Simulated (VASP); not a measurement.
# KNbO3 (P1) in VASP: convergence with ENAUG

Aim: find how far ENAUG must go before the results for KNbO3 settle, at r2SCAN. This setting moves, with any that are tied to it; all else stays.

All numbers are computed with VASP 6.6.1; they aren't measurements. Logs are shortened: lines on timing, memory, paths and dates and some standing lists are left out, and cuts for length are marked.

### 1 The cell of the first run

The typed cell holds 5 atoms: a = 3.996 Å, b = 3.996 Å, c = 4.063 Å, α = 90.00°, β = 90.00°, γ = 90.00°.

The cell isn't the ideal one: atoms moved at random, drawn with an rms of 0.02 Å.

### 2 With ENAUG 300

INCAR

```
SYSTEM = KNbO3
PREC     = Medium         ! precision mode
ENCUT    = 520            ! plane-wave cutoff, eV
EDIFF    = 1E-7           ! SCF threshold, eV
ISMEAR   = 0              ! smearing method
SIGMA    = 0.02           ! smearing width, eV
LREAL    = .FALSE.        ! projectors in reciprocal space
LASPH    = .TRUE.         ! aspherical terms in the spheres
NELM     = 60             ! most SCF steps
ALGO     = Normal         ! electronic algorithm
ISIF     = 2              ! what is computed and relaxed
LWAVE    = .FALSE.        ! write WAVECAR
LCHARG   = .FALSE.        ! write CHGCAR
METAGGA  = R2SCAN         ! meta-GGA
LMIXTAU  = .TRUE.       
NBANDS   = 28             ! bands
ENAUG    = 300
```

KPOINTS

```
regular mesh
0
G
  5 5 5
  0 0 0
```

POSCAR

```
KNbO3
1.0
    3.9960000000      0.0000000000      0.0000000000
    0.0000000000      3.9960000000      0.0000000000
    0.0000000000      0.0000000000      4.0630000000
Nb K O
1 1 3
Direct
    0.5005070000      0.4999230000      0.4998300000
   -0.0002780000      0.0000300000      0.0200010000
   -0.0032430000      0.4977540000      0.5433230000
    0.4979330000      0.0019450000      0.5365450000
    0.5016250000      0.4992690000      0.0424560000
```

Potentials or basis: VASP PAW PBE potentials, release 64 (Nb_sv, K_sv, O).

On the command line:

```bash
$ cat potpaw_PBE.64/Nb_sv/POTCAR potpaw_PBE.64/K_sv/POTCAR potpaw_PBE.64/O/POTCAR > POTCAR
$ mpirun -np 1 vasp_std > vasp.out
```

Wall time 3.8 min (1 thread of Intel Xeon Platinum 8259CL at 2.50GHz (Skylake/Cascade Lake), shared host); peak memory 0.2 GiB.

Results:

```
Free energy            : -62.7803 eV
Pressure               : -0.9 GPa
Largest force          : 0.166 eV/Å
Band gap on the k mesh : 2.12 eV, indirect (least direct gap 2.82 eV)
```

### 3 With ENAUG 400

Edit INCAR of step 2 so:

```diff
@@ -16,2 +16,2 @@
 NBANDS   = 28             ! bands
-ENAUG    = 300
+ENAUG    = 400
```

KPOINTS is that of step 2.

POSCAR is that of step 2.

Potentials or basis: VASP PAW PBE potentials, release 64 (Nb_sv, K_sv, O).

On the command line:

```bash
$ cat potpaw_PBE.64/Nb_sv/POTCAR potpaw_PBE.64/K_sv/POTCAR potpaw_PBE.64/O/POTCAR > POTCAR
$ mpirun -np 1 vasp_std > vasp.out
```

Wall time 3.7 min (1 thread of Intel Xeon Platinum 8259CL at 2.50GHz (Skylake/Cascade Lake), shared host); peak memory 0.2 GiB.

What came out:

- Free energy: -62.7713 eV
- Pressure: -0.9 GPa
- Largest force: 0.157 eV/Å
- Band gap on the k mesh: 2.12 eV, indirect (least direct gap 2.82 eV)

### 4 With ENAUG 500

Edit INCAR of step 3 so:

```diff
@@ -16,2 +16,2 @@
 NBANDS   = 28             ! bands
-ENAUG    = 400
+ENAUG    = 500
```

KPOINTS is that of step 3.

POSCAR is that of step 3.

On the command line:

```bash
$ cat potpaw_PBE.64/Nb_sv/POTCAR potpaw_PBE.64/K_sv/POTCAR potpaw_PBE.64/O/POTCAR > POTCAR
$ mpirun -np 1 vasp_std > vasp.out
```

Run time: 3.5 min. Hardware: 1 thread of Intel Xeon Platinum 8259CL at 2.50GHz (Skylake/Cascade Lake), shared host; peak memory 0.2 GiB.

Results:

- Free energy: -62.7753 eV
- Pressure: -0.9 GPa
- Largest force: 0.179 eV/Å
- Band gap on the k mesh: 2.12 eV, indirect (least direct gap 2.82 eV)

### 5 With ENAUG 700

Edit INCAR of step 4 so:

```diff
@@ -16,2 +16,2 @@
 NBANDS   = 28             ! bands
-ENAUG    = 500
+ENAUG    = 700
```

KPOINTS is that of step 4.

POSCAR is that of step 4.

On the command line:

```bash
$ cat potpaw_PBE.64/Nb_sv/POTCAR potpaw_PBE.64/K_sv/POTCAR potpaw_PBE.64/O/POTCAR > POTCAR
$ mpirun -np 1 vasp_std > vasp.out
```

Wall time 3.4 min (1 thread of Intel Xeon Platinum 8259CL at 2.50GHz (Skylake/Cascade Lake), shared host); peak memory 0.21 GiB.

Results:

* Free energy: -62.7695 eV
* Pressure: -0.9 GPa
* Largest force: 0.154 eV/Å
* Band gap on the k mesh: 2.12 eV, indirect (least direct gap 2.82 eV)

### 6 With ENAUG 900

Edit INCAR of step 5 so:

```diff
@@ -16,2 +16,2 @@
 NBANDS   = 28             ! bands
-ENAUG    = 700
+ENAUG    = 900
```

KPOINTS is that of step 5.

POSCAR is that of step 5.

Potentials or basis: VASP PAW PBE potentials, release 64 (Nb_sv, K_sv, O).

On the command line:

```bash
$ cat potpaw_PBE.64/Nb_sv/POTCAR potpaw_PBE.64/K_sv/POTCAR potpaw_PBE.64/O/POTCAR > POTCAR
$ mpirun -np 1 vasp_std > vasp.out
```

It took 3.7 min on 1 thread of Intel Xeon Platinum 8259CL at 2.50GHz (Skylake/Cascade Lake), shared host; peak memory 0.21 GiB.

What came out:

| Item | Value |
| --- | --- |
| Free energy | -62.7701 eV |
| Pressure | -0.9 GPa |
| Largest force | 0.158 eV/Å |
| Band gap on the k mesh | 2.12 eV, indirect (least direct gap 2.82 eV) |

### 7 With ENAUG 1200

Edit INCAR of step 6 so:

```diff
@@ -16,2 +16,2 @@
 NBANDS   = 28             ! bands
-ENAUG    = 900
+ENAUG    = 1200
```

KPOINTS is that of step 6.

POSCAR is that of step 6.

On the command line:

```bash
$ cat potpaw_PBE.64/Nb_sv/POTCAR potpaw_PBE.64/K_sv/POTCAR potpaw_PBE.64/O/POTCAR > POTCAR
$ mpirun -np 1 vasp_std > vasp.out
```

It took 3.7 min on 1 thread of Intel Xeon Platinum 8259CL at 2.50GHz (Skylake/Cascade Lake), shared host; peak memory 0.22 GiB.

Results:

```yaml
Free_energy: -62.7703 eV
Pressure: -0.9 GPa
Largest_force: 0.163 eV/Å
Band_gap_on_the_k_mesh: 2.12 eV, indirect (least direct gap 2.82 eV)
```

### 8 With ENAUG 1600

Edit INCAR of step 7 so:

```diff
@@ -16,2 +16,2 @@
 NBANDS   = 28             ! bands
-ENAUG    = 1200
+ENAUG    = 1600
```

KPOINTS is that of step 7.

POSCAR is that of step 7.

Potentials or basis: VASP PAW PBE potentials, release 64 (Nb_sv, K_sv, O).

On the command line:

```bash
$ cat potpaw_PBE.64/Nb_sv/POTCAR potpaw_PBE.64/K_sv/POTCAR potpaw_PBE.64/O/POTCAR > POTCAR
$ mpirun -np 1 vasp_std > vasp.out
```

OUTCAR:

```text
SYSTEM = KNbO3
   PREC = Medium
   ENCUT = 520
   EDIFF = 1E-7
   ISMEAR = 0
   LREAL = .FALSE.
   LASPH = .TRUE.
   NELM = 60
   ISIF = 2
   METAGGA = R2SCAN

 ion  position               nearest neighbor table
   1  0.501  0.500  0.500-   5 1.86   3 1.99   4 2.00   4 2.01   3 2.02   5 2.20
   2  1.000  0.000  0.020-   3 2.78   3 2.79   4 2.80   4 2.81   5 2.82   5 2.82   5 2.83   5 2.83

   3  0.997  0.498  0.543-   1 1.99   1 2.02   2 2.78   2 2.79
   4  0.498  0.002  0.537-   1 2.00   1 2.01   2 2.80   2 2.81
   5  0.502  0.499  0.042-   1 1.86   1 2.20   2 2.82   2 2.82   2 2.83   2 2.83

  LATTYP: Found a simple tetragonal cell.
 ALAT       =     3.9960000000
 C/A-ratio  =     1.0167667668

  Lattice vectors:

 A1 = (   3.9960000000,   0.0000000000,   0.0000000000)
 A2 = (   0.0000000000,   3.9960000000,   0.0000000000)
 A3 = (   0.0000000000,   0.0000000000,   4.0630000000)

Analysis of symmetry for initial positions (statically):
=====================================================================
 Subroutine PRICEL returns:
 Original cell was already a primitive cell.

 Routine SETGRP: Setting up the symmetry group for a
 simple tetragonal supercell.

 Subroutine GETGRP returns: Found  1 space group operations
 (whereof  1 operations were pure point group operations)
 out of a pool of 16 trial point group operations.

The static configuration has the point symmetry C_1 .

Analysis of symmetry for dynamics (positions and initial velocities):
=====================================================================
 Subroutine PRICEL returns:
 Original cell was already a primitive cell.

 Routine SETGRP: Setting up the symmetry group for a
 simple tetragonal supercell.

 Subroutine GETGRP returns: Found  1 space group operations
 (whereof  1 operations were pure point group operations)
 out of a pool of 16 trial point group operations.

The dynamic configuration has the point symmetry C_1 .

 Subroutine INISYM returns: Found  1 space group operations
 (whereof  1 operations are pure point group operations),
 and found     1 'primitive' translations

----------------------------------------------------------------------------------------

                                     Primitive cell

  volume of cell :      64.8780

[... 84 lines left out ...]
 SYSTEM =  KNbO3
   PREC   = medium    normal or accurate (medium, high low for compatibility)
   ISTART =      0    job   : 0-new  1-cont  2-samecut
   ICHARG =      2    charge: 1-file 2-atom 10-const
   ISPIN  =      1    spin polarized calculation?
   LNONCOLLINEAR =      F non collinear calculations
   LSORBIT =      F    spin-orbit coupling
   LASPH  =      T    aspherical Exc in radial PAW
   ENCUT  =  520.0 eV  38.22 Ry    6.18 a.u.   7.43  7.43  7.55*2*pi/ulx,y,z
   NELM   =     60;   NELMIN=  2; NELMDL= -5     # of ELM steps
   EDIFF  = 0.1E-06   stopping-criterion for ELM
   LREAL  =      F    real-space projection
   EDIFFG = 0.1E-05   stopping-criterion for IOM
   NSW    =      0    number of steps for IOM
   IBRION =     -1    ionic relax: 0-MD 1-quasi-New 2-CG
   NFREE  =      0    steps in history (QN), initial steepest desc. (CG)
   ISIF   =      2    stress and relaxation
   ISYM   =      2    0-nonsym 1-usesym 2-fastsym
   POTIM  = 0.5000    time-step for ionic-motion
   TEBEG  =    0.0;   TEEND  =   0.0 temperature during run
   PSTRESS=    0.0 pullay stress
   NELECT =      40.0000    total number of electrons
   NUPDOWN=      -1.0000    fix difference up-down
   EMIN   =  10.00;   EMAX   =-10.00  energy-range for DOS
   EFERMI =   0.00;   METHOD = LEGACY
   ISMEAR =     0;   SIGMA  =   0.02  broadening in eV -4-tet -1-fermi 0-gaus
   EFERMI_NEDOS =   21; number of points for ismear=-14 and -15
   IALGO  =     38    algorithm
   IMIX   =      4    mixing-type and parameters
     AMIX     =   0.40;   BMIX     =  1.00
     AMIX_MAG =   1.60;   BMIX_MAG =  1.00
  volume/ion in A,a.u.               =      12.98        87.56
  Fermi-wavevector in a.u.,A,eV,Ry     =   1.393356  2.633062 26.414925  1.941442
  Thomas-Fermi vector in A             =   2.517010
   LORBIT       =      0    0 simple, 1 ext, 2 COOP (PROOUT), +10 PAW based schemes
   METAGGA = R2SCAN    functional components
   LHFCALC =     F    Hartree Fock is set to
   AEXX    =    0.0000 exact exchange contribution
   IVDW    =     0    specifies the selected vdW correction
   LEPSILON=     F    determine dielectric tensor
   LRPA    =     F    only Hartree local field effects (RPA)
 non-spin polarized calculation
 Gauss-broadening in eV      SIGMA  =   0.02
  energy-cutoff  :      520.00
  volume of cell :       64.88
 maximum number of plane-waves:      1795
   NGX = 15   NGY = 15   NGZ = 15

 number of electron      39.9999969 magnetization

 Free energy of the ion-electron system (eV)
  ---------------------------------------------------
  ext. energy  EPLUGINS =         0.00000000
  ---------------------------------------------------
  free energy    TOTEN  =       -62.77050739 eV

  energy without entropy =      -62.77050739  energy(sigma->0) =      -62.77050739

 E-fermi :   2.8682     XC(G=0): -11.3842

 val. band max:        2.7703534066   @ k =  -0.4000  -0.4000   0.4000
 cond. band min:       4.8877045099   @ k =   0.0000   0.0000   0.0000
 fundamental gap:      2.1173511033
 Fermi energy:         2.8681806061

 k-point     1 :       0.0000    0.0000    0.0000
  band No.  band energies     occupation
      1     -53.7483      2.00000
      2     -29.1835      2.00000
      3     -29.0499      2.00000
      4     -29.0479      2.00000
      5     -25.6447      2.00000
      6     -15.2824      2.00000
[... 733 lines left out ...]
     27      12.7483      0.00000
     28      12.8513      0.00000

 [... further k-points ...]

------------------------ aborting loop because EDIFF is reached ----------------------------------------

  FORCE on cell =-STRESS in cart. coord.  units (eV):
  Direction    XX          YY          ZZ          XY          YZ          ZX
  --------------------------------------------------------------------------------------
  -------------------------------------------------------------------------------------
  Total       -0.7553006     -0.5754589      0.2263368      0.0031633     -0.0203707      0.0073872
  in kB      -18.6523094    -14.2110821      5.5894353      0.0781191     -0.5030579      0.1824274
  external PRESSURE =      -9.0913187 kB  Pullay stress =       0.0000000 kB

 VOLUME and BASIS-vectors are now :
 -----------------------------------------------------------------------------
  energy-cutoff  :      520.00
  volume of cell :       64.88
      direct lattice vectors                 reciprocal lattice vectors
     3.996000000  0.000000000  0.000000000     0.250250250  0.000000000  0.000000000
     0.000000000  3.996000000  0.000000000     0.000000000  0.250250250  0.000000000
     0.000000000  0.000000000  4.063000000     0.000000000  0.000000000  0.246123554

 POSITION                                       TOTAL-FORCE (eV/Angst)
 -----------------------------------------------------------------------------------
      2.00003      1.99769      2.03081         0.058527     -0.025975      0.049309
      3.99489      0.00012      0.08126        -0.000793     -0.002100     -0.060381
      3.98304      1.98902      2.20752         0.067958      0.087953     -0.118165
      1.98974      0.00777      2.17998        -0.038727     -0.117173      0.008684
      2.00449      1.99508      0.17250        -0.086965      0.057295      0.120553
 -----------------------------------------------------------------------------------
    total drift:                               -0.003105     -0.000893     -0.005448

  FREE ENERGIE OF THE ION-ELECTRON SYSTEM (eV)
  ---------------------------------------------------
  free  energy   TOTEN  =       -62.7705073886 eV

  energy  without entropy=      -62.7705073886  energy(sigma->0) =      -62.77050739
```

Wall time 3.6 min (1 thread of Intel Xeon Platinum 8259CL at 2.50GHz (Skylake/Cascade Lake), shared host); peak memory 0.24 GiB.

What came out:

```yaml
Free_energy: -62.7705 eV
Pressure: -0.9 GPa
Largest_force: 0.162 eV/Å
Band_gap_on_the_k_mesh: 2.12 eV, indirect (least direct gap 2.82 eV)
```

### 9 The series at a glance

```
ENAUG  energy less the tightest run, at zero smearing (meV/atom)  pressure (GPa)  largest force (eV/Å)  SCF cycles  CPU time (s)  peak memory (GiB)
  300                                                      -1.97           -0.87                 0.166          26           220                0.2
  400                                                      -0.15           -0.94                 0.157          27           220                0.2
  500                                                      -0.95           -0.88                 0.179          26           210                0.2
  700                                                       0.20           -0.89                 0.154          26           200               0.21
  900                                                       0.08           -0.91                 0.158          27           220               0.21
 1200                                                       0.03           -0.91                 0.163          27           220               0.22
 1600                                                       0.00           -0.91                 0.162          27           220               0.24
```

Against the tightest run, the energy stays within 1 meV/atom from 400 on; the pressure stays within 0.1 GPa from 300 on; the largest force stays within 0.005 eV/Å from 900 on. The tightest run that finished is the yardstick and may itself not be fully converged.

Caveats: the PAW data sets were made with another functional, which shifts forces and pressure a little; an odd mesh through Γ misses points on the zone boundary, where band edges often lie.
